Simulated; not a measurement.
# NiTe (Imgreite): relaxation and properties, part 2 of 2

This session takes NiTe (Imgreite) and sets out to find the equilibrium cell and see whether it has a gap, which orbitals make up the states near it and how charge is shared.

DFT PBE, scalar-relativistic, plane waves, PAW. Earlier steps stand in the parts before.

### Step 4. Electronic structure at the relaxed geometry

Contents of input.yaml:

```yaml
crystal:
  lattice:
    - [4.0299085358, 0.0, 0.0]
    - [-2.0149542679, 3.490003167, 0.0]
    - [0.0, 0.0, 5.2905909098]
  atoms:
    - { symbol: Ni, position: [0.0, 0.0, 0.0] }
    - { symbol: Ni, position: [0.0, 0.0, 0.5] }
    - { symbol: Te, position: [0.3333333333, 0.6666666667, 0.25] }
    - { symbol: Te, position: [0.6666666667, 0.3333333333, 0.75] }
basis:
  ecutwfc: 420
kpoints:
  mp_grid: { grid: [12, 12, 8] }
  band_path:
    path:
      - [[0.0, 0.0, 0.0], [0.5, 0.0, 0.0], [0.33333333, 0.33333333, 0.0], [0.0, 0.0, 0.0], [0.0, 0.0, 0.5], [0.5, 0.0, 0.5], [0.33333333, 0.33333333, 0.5], [0.0, 0.0, 0.5]]
      - [[0.5, 0.0, 0.5], [0.5, 0.0, 0.0]]
      - [[0.33333333, 0.33333333, 0.5], [0.33333333, 0.33333333, 0.0]]
    npoints: 14
hamiltonian:
  xc: pbe
scf:
  occupations: { method: gaussian, width: 0.1 }
  n_extra_bands: 10
output:
  forces: true
  stress: true
  eigenvalues: true
  populations: true
  dos: { projected: true, de: 0.02, nscf_kmesh: { grid: [18, 18, 12] } }
  bader: true
  write_density: true
  write_potential: true
  elf: true
  volumetric_format: npy
```

On the command line:

```sh
> dft run input.yaml --threads 2 --pin off --max-ram 5120MiB --backend cpu --events-out ev --progress --plain --runs-dir out
```

The program printed:

```text
Warning: RAYON_NUM_THREADS=2 ignored (pool sized by the plan → 2); use --threads N
scf.n_extra_bands = 10 over 34 filled bands (N_el = 68.0): the run solves 44 bands
Engine: dft, x86_64-unknown-linux-gnu
Pseudopotentials: kind: paw
Pseudopotential: Ni, paw, valence charge 18, recommended cutoff 420 eV (normal), Ni.paw
Pseudopotential: Te, paw, valence charge 16, recommended cutoff 420 eV (normal), Te.paw
Functional definition: PBE
  parameter kappa = 0.804
  parameter beta = 0.06672455060314922
  exchange = pbe_x(kappa = kappa, mu = beta*pi^2/3)
  correlation = pbe_c(beta = beta)
Crystal: 4 atoms, lattice volume = 74.409 Å³
Basis set: ecut = 420 eV, 1433 PW (Γ), exchange–correlation on 54×54×72 points (8 copies of the dense FFT grid, shifted against one another)
Bands: 44, of which v1, the nominal top of the filled ones, is band 34 counted from 1 (33 counted from 0)
Symmetry: 24 space group operations
Space group: P63/mmc (ITA 194), of the structure as read, at distance tolerance 4.2e-5 Å
k-points: 95 of 1152
Non-local potential: Ni, projectors of the file, l = 0: 3, l = 1: 2, l = 2: 3, l = 3: 1
Non-local potential: Te, projectors of the file, l = 0: 2, l = 1: 2, l = 2: 2, l = 3: 2
PAW form: soft (Blöchl's): semilocal exchange-correlation on the pseudo side does not see the compensation charge
PAW one-centre angular grid: Ni, 590 points (default); XC on 64 Gauss nodes
PAW one-centre angular grid: Te, 590 points (default); XC on 64 Gauss nodes
Initial density: superposition of atomic densities (neutral atoms: chi_scale 0, normalization atom), corrected by the library's trained network
Initial wavefunctions: pseudopotential atomic-orbital guess
Functional: x = pbe(κ = 0.804, μ = 0.2195149727645171), c = pbe(β = 0.06672455060314922)
SCF iter   1: F=—  HF=-25640.061522 eV  |F-HF|=—  |Δ(HF+E_count)|=         —  Δρ=1.64e-3  dr2=1.49e-3  ethr=1.77e-3  ⟨swp⟩=6.3  Hψ=16910  notcnv=0  defer=129
preconditioner: auto → LDOS  [metal: Δε(μ)=0.005 eV  Ē_g=9.386 eV  σ=0.100 eV  W_gap=0.03  n_scr=22 (ndim 8)  ℏωp=24.4 eV  f_vac=0.013  D(μ)=2.95/eV (n_scr^D=22)  β→1.0]
SCF iter   2: F=—  HF=-25640.061361 eV  |F-HF|=—  |Δ(HF+E_count)|=   1.61e-4  Δρ=6.19e-4  dr2=1.74e-4  ethr=2.20e-6  ⟨swp⟩=2.1  Hψ=8175  notcnv=0  defer=161
SCF iter   3: F=—  HF=-25640.061350 eV  |F-HF|=—  |Δ(HF+E_count)|=   1.18e-5  Δρ=1.02e-4  dr2=1.46e-5  ethr=2.56e-7  ⟨swp⟩=2.2  Hψ=5694  notcnv=0  defer=161
SCF iter   4: F=—  HF=-25640.061303 eV  |F-HF|=—  |Δ(HF+E_count)|=   4.62e-5  Δρ=2.98e-4  dr2=4.36e-5  ethr=2.15e-8  ⟨swp⟩=2.1  Hψ=6990  notcnv=0  defer=161
SCF iter   5: F=—  HF=-25640.061298 eV  |F-HF|=—  |Δ(HF+E_count)|=   5.30e-6  Δρ=6.17e-5  dr2=2.14e-6  ethr=2.15e-8  ⟨swp⟩=2.0  Hψ=4898  notcnv=0  defer=161
SCF iter   6: F=—  HF=-25640.061298 eV  |F-HF|=—  |Δ(HF+E_count)|=   1.32e-7  Δρ=2.70e-5  dr2=3.48e-7  ethr=3.15e-9  ⟨swp⟩=1.2  Hψ=4225  notcnv=0  defer=161
SCF iter   7: F=-25640.061298 eV  HF=-25640.061298 eV  |F-HF|=3.64e-10  |Δ(HF+E_count)|=   5.36e-8  Δρ=1.05e-6  dr2=1.95e-10  ethr=1.47e-10  ⟨swp⟩=13.6  Hψ=31294  notcnv=0
SCF 1 converged in 7 iterations: F = -25640.061298 eV  dr2 = 1.95e-10
NSCF: frozen V_eff on 129 k-points
NSCF: frozen V_eff on 259 k-points
SCF converged after 7 iterations
Free energy (F): -25640.061298 eV
Harris-Foulkes:  -25640.061298 eV  (|F-HF|=3.64e-10)
Internal energy: -25640.046400 eV  (E = F + TS)
E sigma→0 (E₀):  -25640.053849 eV
Entropy (-TS):   -0.014898 eV (-3.725 meV/atom)
Fermi energy:    14.515069 eV
--- Per-component energies (eV) ---
  E_band       = -1062.486087
  E_kinetic    = 932.095979
  E_local      = -10425.572161  (includes V_loc(G=0)·N_el)
  E_nonlocal   = 665.312742
  E_hartree    = 5014.379200
  E_xc         = -418.100309
  E_vxc        = -427.064888  (∫ρ·V_xc dr)
  E_paw        = -12598.222269  (= ΣΔE_a)
  E_vpaw       = -1836.016623  (= ΣTr[D̂ρ^β])
  E_aug_tail   = 0.000729  (compensation charges beyond the density's cutoff)
  E_ewald      = -8809.940311
  E_smearing   = -0.014898  (= −TS)
  E_closure    = 0.000000  (closes the sum)
  Σ components = -25640.061298   (vs F -25640.061298, Δ=0.00e0)
--- Forces (eV/Å), atoms counted from 1 ---
  atom   1  Ni     0.00000000    -0.00000000     0.00000000
  atom   2  Ni     0.00000000     0.00000000     0.00000000
  atom   3  Te     0.00000000     0.00000000     0.00000000
  atom   4  Te    -0.00000000    -0.00000000     0.00000000
  max |Σ_I F_I| component: 1.16e-18 eV/Å
--- Stress (GPa, compression-positive) ---
       -0.004468      -0.000000       0.000000
       -0.000000      -0.004468       0.000000
        0.000000       0.000000       0.000182
  P = ⅓ Tr σ = -0.0029 GPa (-0.029 kbar)
--- Band table (eV; the first three rows and the last of 95) ---
  k-point 0: bands = ["-88.5389", "-88.5340", "-48.9897", "-48.9897", "-48.9841", "-48.9841", "-48.9404", "-48.8800", "-23.1135", "-23.1135", "-23.1082", "-23.1048", "-23.0944", "-23.0944", "-23.0943", "-23.0943", "-23.0941", "-23.0941", "0.3833", "3.5587", "7.7839", "10.2411", "10.2411", "11.6420", "12.1900", "12.1900", "12.5624", "12.5624", "13.3356", "13.3356", "13.4236", "13.4236", "14.3813", "15.7588", "15.7588", "15.8180", "16.5701", "17.7668", "19.6618", "19.6618", "21.7614", "21.7614", "22.6808", "23.3208"]
  k-point 1: bands = ["-88.5388", "-88.5342", "-48.9894", "-48.9894", "-48.9844", "-48.9844", "-48.9381", "-48.8823", "-23.1131", "-23.1131", "-23.1081", "-23.1049", "-23.0972", "-23.0972", "-23.0938", "-23.0938", "-23.0923", "-23.0923", "0.4571", "3.3116", "8.1305", "10.2941", "10.2941", "11.6902", "12.2214", "12.2214", "12.3390", "12.3390", "13.1321", "13.1321", "13.8243", "13.8243", "14.2375", "15.3281", "15.7358", "15.7358", "16.7596", "18.0526", "19.5598", "19.5598", "21.2976", "21.2976", "22.2763", "23.6319"]
  k-point 2: bands = ["-88.5382", "-88.5347", "-48.9889", "-48.9889", "-48.9850", "-48.9850", "-48.9316", "-48.8889", "-23.1118", "-23.1118", "-23.1077", "-23.1053", "-23.1004", "-23.1004", "-23.0930", "-23.0930", "-23.0911", "-23.0911", "0.6767", "2.7482", "8.9825", "10.4507", "10.4507", "11.8014", "11.9019", "11.9019", "12.3124", "12.3124", "12.9775", "12.9775", "13.8986", "14.3370", "14.3370", "14.3599", "15.6573", "15.6573", "17.2446", "18.4705", "19.3786", "19.3786", "20.5318", "20.5318", "21.6124", "22.8819"]
  k-point 94: bands = ["-88.5365", "-88.5365", "-48.9871", "-48.9871", "-48.9871", "-48.9871", "-48.9102", "-48.9102", "-23.1114", "-23.1114", "-23.1052", "-23.1052", "-23.0975", "-23.0975", "-23.0919", "-23.0919", "-23.0918", "-23.0918", "2.7804", "2.7804", "8.4554", "8.4554", "8.8336", "8.8336", "11.5751", "11.5751", "12.6674", "12.6674", "12.7363", "12.7363", "13.1289", "13.1289", "13.2484", "13.2484", "16.6199", "16.6199", "20.1240", "20.1240", "20.3272", "20.3272", "22.1067", "22.1067", "22.7660", "22.7660"]
--- Löwdin populations: 4 sites ---
  site symbol       q [e]
     0     Ni     17.6459
     1     Ni     17.6459
     2     Te     16.0809
     3     Te     16.0809
  spilling = 0.008036 (of n_electrons = 68.000000)
--- Bader charges: 4 sites ---
  site symbol  charge [e]  shift [e]
     0     Ni      0.0276     0.0046
     1     Ni      0.0276     0.0046
     2     Te     -0.0276     0.0046
     3     Te     -0.0276     0.0046
  estimated error of the sums over rays = 3.3e-4 e
```

Wall time 28 s (2 threads of an x86-64 CPU, shared host); peak memory 0.75 GiB.

By site:

| atom | Löwdin electrons | Bader charge (e) | Bader volume (Å³) |
| --- | --- | --- | --- |
| Ni1 | 17.65 | +0.03 | 12.8 |
| Ni2 | 17.65 | +0.03 | 12.8 |
| Te3 | 16.08 | -0.03 | 24.4 |
| Te4 | 16.08 | -0.03 | 24.4 |

The Löwdin counts miss 0.55 of the 68 electrons, which the atomic orbitals do not span, so they are no charges.

bands.tsv at the labelled points (eV, zero at the Fermi level; the bands nearest the Fermi level):

| point | band 31 | band 32 | band 33 | band 34 | band 35 | band 36 | band 37 | band 38 |
| --- | --- | --- | --- | --- | --- | --- | --- | --- |
| Γ | -1.09 | -1.09 | -0.13 | 1.24 | 1.24 | 1.30 | 2.06 | 3.25 |
| M | -1.48 | -1.25 | -1.17 | -0.93 | 0.52 | 2.06 | 2.90 | 4.05 |
| K | -1.21 | -1.21 | -0.96 | -0.96 | -0.30 | -0.30 | 2.22 | 5.59 |
| Γ | -1.09 | -1.09 | -0.13 | 1.24 | 1.24 | 1.30 | 2.06 | 3.25 |
| A | -1.28 | -1.28 | 0.71 | 0.71 | 0.71 | 0.71 | 3.97 | 3.97 |
| L | -1.65 | -1.65 | -0.45 | -0.45 | 0.37 | 0.37 | 3.56 | 3.56 |
| H | -1.39 | -1.39 | -1.27 | -1.27 | 2.10 | 2.10 | 5.61 | 5.61 |
| A | -1.28 | -1.28 | 0.71 | 0.71 | 0.71 | 0.71 | 3.97 | 3.97 |
| L | -1.65 | -1.65 | -0.45 | -0.45 | 0.37 | 0.37 | 3.56 | 3.56 |
| M | -1.48 | -1.25 | -1.17 | -0.93 | 0.52 | 2.06 | 2.90 | 4.05 |
| H | -1.39 | -1.39 | -1.27 | -1.27 | 2.10 | 2.10 | 5.61 | 5.61 |
| K | -1.21 | -1.21 | -0.96 | -0.96 | -0.30 | -0.30 | 2.22 | 5.59 |

Counts of states by energy window (eV from the Fermi level), total and by projection:

```
from  to  total  Ni 4s  Ni 3d  Te 5p
  -7  -6   1.80   0.32   0.11   1.29
  -6  -5   1.73   0.18   0.21   1.23
  -5  -4   2.73   0.12   0.70   1.82
  -4  -3   4.01   0.08   1.73   2.08
  -3  -2   3.78   0.05   3.05   0.58
  -2  -1  10.30   0.11   9.56   0.37
  -1   0   3.56   0.06   2.48   0.81
   0   1   2.43   0.07   1.04   1.16
   1   2   1.62   0.03   0.51   1.01
   2   3   0.32   0.16   0.03   0.05
   3   4   2.43   0.92   0.15   0.48
   4   5   1.61   0.51   0.06   0.29
   5   6   1.97   0.17   0.04   0.12
```

A further 40 or so states lie below the table's range.

Density in a lattice plane of the grid's cell (edges 4.03 and 5.29 Å, at 0.000 of the third edge), which holds Ni.

Ten even steps from '0' (0.15 e/Å³) to '9' (60.88 e/Å³):
```
531000000000000013
100000000000000000
000000000000000000
000000000000000000
000000000000000000
000000000000000000
000000000000000000
100000000000000000
531000000000000013
951000000000000015
531000000000000013
100000000000000000
000000000000000000
000000000000000000
000000000000000000
000000000000000000
000000000000000000
100000000000000000
531000000000000013
962000000000000026
```
Columns run along the first of these edges and rows up along the second, over one cell in 18 and 20 even steps from the bottom left corner. Atoms in the plane (fractional): Ni at (0.00, 0.00), Ni at (0.00, 0.50).

ELF in the same plane.

Ten even steps from '0' (0.16) to '9' (0.73):
```
753100111111100135
321001334443310012
000002455555420000
000124565556542100
111234665556643211
000124565556542100
000012455555421000
321001234443210012
753100111111100135
974100111011100147
753100111111100135
321001234443210012
000012455555421000
000124565556542100
111234665556643211
000124565556542100
000002455555420000
321001334443310012
753100111111100135
974100110001100147
```
Columns run along the first of these edges and rows up along the second, over one cell in 18 and 20 even steps from the bottom left corner. Atoms in the plane (fractional): Ni at (0.00, 0.00), Ni at (0.00, 0.50).

Both are smooth fields of the valence electrons: close to the nuclei they are not physical.

Maxima of ELF outside the ion cores: 0.58 on the Te–Ni line, 1.2 Å from Te; 0.53 beside Te, off the lines to its neighbours, 1.2 Å from Te.

### Step 5. Summary of results

This closing draws on all 2 parts. Changes of volume or cell count from the first structure of part 1.

```
                                                               quantity                                                                       value
                                                           relaxed cell  a = 4.030 Å, b = 4.030 Å, c = 5.291 Å, α = 90.00°, β = 90.00°, γ = 120.00°
                                                   space group (0.01 Å)                                                          P6_3/mmc (No. 194)
                                                                 volume                                                               18.60 Å³/atom
formation energy (elements from runs with the same settings, not shown)                                                               -0.17 eV/atom
                                                                    gap                                                                none (metal)
                                              states at the Fermi level                                                        2.61 per eV per cell
                                                          Bader charges                                                        Ni +0.03, Te -0.03 e
```

In words: Relaxation raised the volume by 2.5 %. The shape changed too: the edges of the input's cell moved by +1.8, +1.8, -1.2 %. Bands cross the Fermi level: a metal at this level of theory. Of the projected weight within 0.25 eV of the Fermi level, the largest part is Ni 3d (53 %) and Te 5p (41 %). Bader charges reach 0.0 e, so charge transfer in this metal is small. These runs have no spin-orbit coupling; with Te it would split and shift bands. A spin-polarised run here lost its starting moments, which speaks against magnetism, though one start doesn't rule it out.
